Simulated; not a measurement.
# YAgS2, space group R3m: an equation of state with a fit

Program: an electronic-structure code through its Python package.

Notebook, run cell by cell (the value of a cell's last expression is shown):

In [1]:
```python
import dft
import numpy as np
from pymatgen.analysis.eos import EOS

VECTORS = np.array([
    [1.984466, 1.145732, 6.939451],
    [-1.984466, 1.145732, 6.939451],
    [0.0, -2.291464, 6.939451],
])
SITES = [
    ("Y", (0.999618, 0.999618, 0.999618)),
    ("Ag", (0.148629, 0.148629, 0.148629)),
    ("S", (0.265812, 0.265812, 0.265812)),
    ("S", (0.74494, 0.74494, 0.74494)),
]


def on_lattice(cell):
    crystal = dft.Crystal(lattice=dft.Lattice.of(cell))
    for symbol, position in SITES:
        crystal = crystal.atom(symbol, position)
    return crystal
```

In [2]:
```python
# uniform scaling of the cell
volumes, energies = [], []
for scale in np.linspace(0.92, 1.08, 7):
    cell = VECTORS * scale ** (1 / 3)
    setup = on_lattice(cell).calculation().basis(500).occupations("fixed").functional("r2SCAN").kpoints(6, 6, 6)
    rep = setup.run(threads=1, pin="off").report
    volumes.append(abs(np.linalg.det(cell)) / len(SITES))
    energies.append(rep["free_energy_ev"] / len(SITES))
    print(f"V = {volumes[-1]:8.4f} A^3/atom  F = {energies[-1]:.5f} eV/atom")

for form in ["birch_murnaghan"]:
    fit = EOS(eos_name=form).fit(volumes, energies)
    print(f"{form:18s} V0 {fit.v0:8.4f} A^3/atom  B0 {fit.b0_GPa:7.1f} GPa  B1 {fit.b1:5.2f}")
```
```text
V =  21.7736 A^3/atom  F = -3320.31766 eV/atom
V =  22.4048 A^3/atom  F = -3320.34078 eV/atom
V =  23.0359 A^3/atom  F = -3320.35387 eV/atom
V =  23.6670 A^3/atom  F = -3320.35825 eV/atom
V =  24.2981 A^3/atom  F = -3320.35509 eV/atom
V =  24.9292 A^3/atom  F = -3320.34537 eV/atom
V =  25.5604 A^3/atom  F = -3320.32995 eV/atom
birch_murnaghan    V0  23.7034 A^3/atom  B0    71.3 GPa  B1  4.31
```

A third-order Birch-Murnaghan fit through the 7 points has its minimum at 23.70 Å³ an atom, 0.2 % above the typed cell, with a bulk modulus of 71 GPa and dB/dP = 4.3. From that minimum the energy rises by 40.6 meV an atom on the compressed side and 28.3 meV on the expanded side.

What to keep in mind:
- Total energies depend on the potentials; only differences at equal settings carry meaning.
- The run is spin-unpolarised.
- Shape and fractional positions are held along the curve, so the bulk modulus is an upper value where they are free to relax.
- This cell is a computed structure, which may not be the phase found in nature.
- Finished in 86 s on 1 thread of Intel(R) Xeon(R) Platinum 8259CL CPU @ 2.50GHz (Skylake/Cascade Lake), on a shared host, peak memory 0.7 GiB.
